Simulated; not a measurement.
**Straining W$_{3}$N$_{4}$**

All numbers below come from DFT PBE, scalar-relativistic, plane waves, PAW. (420 eV cutoff, 8×8×8 k-mesh, Gaussian smearing of 0.10 eV, no spin polarisation)

Reference structure (relaxed):

```xyz
7
Lattice="4.2161 0.0000 0.0000 0.0000 4.2161 0.0000 0.0000 0.0000 4.2161" Properties=species:S:1:pos:R:3 pbc="T T T"
W     2.1081    2.1081    0.0000
W     0.0000    2.1081    2.1081
W     2.1081    0.0000    2.1081
N     2.1081    2.1081    2.1081
N     2.1081    0.0000    0.0000
N     0.0000    2.1081    0.0000
N     0.0000    0.0000    2.1081
```

Deformation: biaxial strain in the a-b plane, with the length and tilt of c and the atoms relaxed, all within the symmetry that the strain leaves. Energies are extrapolated to zero smearing. Stress is positive in compression, on the Cartesian axes of the cell above.

Spin–orbit coupling is left out, which can shift energies with elements as heavy as these.

```
strain (%)  ΔE (meV/atom) a (Å) b (Å) c (Å)  σxx (GPa)  σyy (GPa)  σzz (GPa)
      -2.0           20.8  4.132  4.132  4.268      16.72      16.72       0.00
      -1.0            4.9  4.174  4.174  4.242       7.73       7.73       0.00
      +0.0            0.0  4.216  4.216  4.216       0.00       0.00       0.00
      +1.0              ?  4.258  4.258      ?          ?          ?          ?
      +2.0              ?  4.300  4.300      ?          ?          ?          ?
```

Q: Fill in the row at +1.0 %.

A: ΔE 4.5 meV/atom; c 4.192 Å; σxx -6.83 GPa; σyy -6.83 GPa; σzz 0.00 GPa.

Q: Fill in the row at +2.0 %.

A: ΔE 17.8 meV/atom; c 4.173 Å; σxx -13.29 GPa; σyy -13.29 GPa; σzz 0.00 GPa.

Wall time of the runs with 7 atoms in the input, where recorded: PBE single point, 2.7 s; PBE cell relaxation (4 runs), 32 to 50 s each. They ran on 2 threads of Intel Xeon Platinum 8259CL (Skylake/Cascade Lake). Launch command: `dft run input.yaml --threads 2 --pin off --max-ram 5120MiB --backend cpu --events-out ev --progress --plain --runs-dir out`. This isn't a like-for-like benchmark. The hosts were shared, so the times are rough. The program was a development build.
